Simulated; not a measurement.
**Relaxing MgSiN2**

Method: DFT PBE, scalar-relativistic, plane waves, PAW.

The start is a database structure of MgSiN2, space group Pna2_1 (No. 33).

Input of the last, converged step (default PAW datasets):

```yaml
crystal:
  lattice:
    - [5.3107017331, 0.0, 0.0]
    - [0.0, 6.4986754763, 0.0]
    - [0.0, 0.0, 5.0281454102]
  atoms:
    - { symbol: Mg, position: [0.0848987953, 0.6227928035, 0.9877481589] }
    - { symbol: Mg, position: [0.9151012047, 0.3772071965, 0.4877481589] }
    - { symbol: Mg, position: [0.4151012047, 0.1227928035, 0.4877481589] }
    - { symbol: Mg, position: [0.5848987953, 0.8772071965, 0.9877481589] }
    - { symbol: Si, position: [0.0697962088, 0.1254358368, 0.9996286847] }
    - { symbol: Si, position: [0.9302037912, 0.8745641632, 0.4996286847] }
    - { symbol: Si, position: [0.4302037912, 0.6254358368, 0.4996286847] }
    - { symbol: Si, position: [0.5697962088, 0.3745641632, 0.9996286847] }
    - { symbol: "N", position: [0.0483108731, 0.0952937792, 0.3463417332] }
    - { symbol: "N", position: [0.9516891269, 0.9047062208, 0.8463417332] }
    - { symbol: "N", position: [0.4516891269, 0.5952937792, 0.8463417332] }
    - { symbol: "N", position: [0.5483108731, 0.4047062208, 0.3463417332] }
    - { symbol: "N", position: [0.1095002469, 0.6555257288, 0.4102814232] }
    - { symbol: "N", position: [0.8904997531, 0.3444742712, 0.9102814232] }
    - { symbol: "N", position: [0.3904997531, 0.1555257288, 0.9102814232] }
    - { symbol: "N", position: [0.6095002469, 0.8444742712, 0.4102814232] }
basis:
  ecutwfc: 420
kpoints:
  mp_grid: { grid: [4, 4, 6] }
hamiltonian:
  xc: pbe
scf:
  occupations: { method: gaussian, width: 0.02 }
output:
  forces: true
  stress: true
  eigenvalues: true
relax:
  adjacent_minimum: "off"
  f_tol: 0.01
  max_steps: 80
  cell: { stress_tol: 0.05 }
```

Launched as:

```bash
dft run input.yaml --threads 1 --pin off --max-ram 2560MiB --backend cpu --events-out ev --progress --plain --runs-dir out
```

The run took 2.3 min on 1 thread of Arm Neoverse V2, with other jobs on the host, peak memory 0.56 GiB.

The program printed at the end:

```
SCF converged after 5 iterations
Free energy (F): -13328.931467 eV
Harris-Foulkes:  -13328.931467 eV  (|F-HF|=1.29e-10)
Internal energy: -13328.931467 eV  (E = F + TS)
E sigma→0 (E₀):  -13328.931467 eV
Fermi energy:    9.699052 eV
--- Per-component energies (eV) ---
  E_band       = -1172.361269
  E_kinetic    = 1556.482297
  E_local      = -7856.545639  (includes V_loc(G=0)·N_el)
  E_nonlocal   = 839.552807
  E_hartree    = 2764.439585
  E_xc         = -833.592406
  E_vxc        = -969.454754  (∫ρ·V_xc dr)
  E_paw        = -4238.306467  (= ΣΔE_a)
  E_vpaw       = -271.276107  (= ΣTr[D̂ρ^β])
  E_aug_tail   = 0.000834  (compensation charges beyond the density's cutoff)
  E_ewald      = -5560.962479
  E_smearing   =  0.000000  (= −TS)
  E_closure    =  0.000000  (closes the sum)
  Σ components = -13328.931467   (vs F -13328.931467, Δ=0.00e0)
--- Forces (eV/Å), atoms counted from 1 ---
  atom   1  Mg    -0.00011948    -0.00037506     0.00088636
  atom   2  Mg     0.00011948     0.00037506     0.00088636
  atom   3  Mg     0.00011948    -0.00037506     0.00088636
  atom   4  Mg    -0.00011948     0.00037506     0.00088636
  atom   5  Si     0.00045893    -0.00040528     0.00140020
  atom   6  Si    -0.00045893     0.00040528     0.00140020
  atom   7  Si    -0.00045893    -0.00040528     0.00140020
  atom   8  Si     0.00045893     0.00040528     0.00140020
  atom   9  N      0.00031766    -0.00098170    -0.00130233
  atom  10  N     -0.00031766     0.00098170    -0.00130233
  atom  11  N     -0.00031766    -0.00098170    -0.00130233
  atom  12  N      0.00031766     0.00098170    -0.00130233
  atom  13  N      0.00027159     0.00030714    -0.00098237
  atom  14  N     -0.00027159    -0.00030714    -0.00098237
  atom  15  N     -0.00027159     0.00030714    -0.00098237
  atom  16  N      0.00027159    -0.00030714    -0.00098237
  max |Σ_I F_I| component: 7.46e-6 eV/Å
--- Stress (GPa, compression-positive) ---
        0.001989       0.000000       0.000000
        0.000000      -0.005336       0.000000
        0.000000       0.000000      -0.004140
  P = ⅓ Tr σ = -0.0025 GPa (-0.025 kbar)
--- Relaxed structure (3 steps of the walk, 3 accepted, 1 SCFs on fresh bases) ---
  F+E_penalty+E_count = -13328.93146680 eV   max|allowed force component| = 1.400e-3 eV/Å   (the final SCF, on the basis selected at the relaxed cell)
  cell:  # Å, volume = 173.6490 Å³
    - [5.311637, 0.0, 0.0]
    - [0.0, 6.499622, 0.0]
    - [0.0, 0.0, 5.029858]
  atoms:
    - { symbol: Mg, position: [0.084874, 0.622791, 0.988069] }
    - { symbol: Mg, position: [0.915126, 0.377209, 0.488069] }
    - { symbol: Mg, position: [0.415126, 0.122791, 0.488069] }
    - { symbol: Mg, position: [0.584874, 0.877209, 0.988069] }
    - { symbol: Si, position: [0.069874, 0.125444, 0.999543] }
    - { symbol: Si, position: [0.930126, 0.874556, 0.499543] }
    - { symbol: Si, position: [0.430126, 0.625444, 0.499543] }
    - { symbol: Si, position: [0.569874, 0.374556, 0.999543] }
    - { symbol: N, position: [0.048294, 0.095413, 0.346344] }
    - { symbol: N, position: [0.951706, 0.904587, 0.846344] }
    - { symbol: N, position: [0.451706, 0.595413, 0.846344] }
    - { symbol: N, position: [0.548294, 0.404587, 0.346344] }
    - { symbol: N, position: [0.109601, 0.655571, 0.410045] }
    - { symbol: N, position: [0.890399, 0.344429, 0.910045] }
    - { symbol: N, position: [0.390399, 0.155571, 0.910045] }
    - { symbol: N, position: [0.609601, 0.844429, 0.410045] }
```

Total energies depend on the potentials used, so only differences within one code and one set of settings carry meaning.

The result has space group Pna2_1 (No. 33). Mg has 4 N at 2.08–2.14 Å; Si has 4 N at 1.75–1.77 Å; N on Wyckoff site a (4 atoms of the primitive cell) has 2 Si at 1.75–1.76 Å and 2 Mg at 2.08–2.09 Å; N on Wyckoff site a (4 atoms of the primitive cell) is coordinated by 2 Si at 1.77 Å and 2 Mg at 2.12–2.14 Å.

Against the elements it lies at -1.149 eV/atom. Energies over the elements count from the elements' standard structures at the same level (N₂ as a molecule), with no empirical corrections.

Symmetry constrained the relaxation, so the result can be a saddle point.